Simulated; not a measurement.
# BaRuO3: the effect of target pressure

BaRuO3:

```
Ba Ru O
1.0
     4.06367    0.00000    0.00000
     0.00000    4.06367    0.00000
     0.00000    0.00000    4.06367
Ba Ru O
1 1 3
Cartesian
  0.0000 0.0000 0.0000
  2.0318 2.0318 2.0318
  0.0000 2.0318 2.0318
  2.0318 0.0000 2.0318
  2.0318 2.0318 0.0000
```

The cell is a database's computed one.

Alike in all runs:

| Property | Result |
| --- | --- |
| Program | unnamed code |
| Task | relaxation of cell and atoms |
| Functional | PBEsol |
| Potentials or basis | built-in PAW |
| Cutoff | 420 eV (not typed: the program's choice for these potentials) |
| k mesh | 7 × 7 × 7 |
| Occupations | fermi-dirac, width 0.05 eV |
| Spin | no spin polarisation |

Each run relaxes the cell or the atoms first.

| target pressure | relaxed volume (Å³/atom) |
| --- | --- |
| 0 GPa | 12.52 |
| 2 GPa | ? |
| 5 GPa | 12.20 |
| 10 GPa | 11.93 |
| 20 GPa | 11.46 |
| 30 GPa | 11.08 |

Question: What does the run with target pressure 2 GPa give?

Answer: Relaxed volume 12.39 Å³/atom.

Worked out: In Murnaghan's law V^(-B') rises as a straight line in P. The other rows fit best with B' = 4.4, V0 = 12.52 Å³/atom and B0 = 186 GPa, which gives 12.39 Å³/atom at 2 GPa, against the run's 12.39.

Caveats: the plane-wave basis is chosen anew once the cell has moved, so the energies of steps on either side of that aren't comparable; the PAW data sets come from PBE, with cores solved anew for the run's functional, which leaves a small shift of forces and pressure; the volume moved by over 15 % (some runs).

Run times: 6 timed runs behind this (PBEsol cell relaxation; inputs of 5 atoms) took 22 to 37 s of wall time each (median 26 s), on one thread of Intel Xeon at 2.3 GHz. Launch command: `dft run input.yaml --threads 1 --pin off --max-ram 3584MiB --backend cpu --events-out ev --progress --plain --runs-dir out`. The hosts were shared with other jobs. The program was a development build.
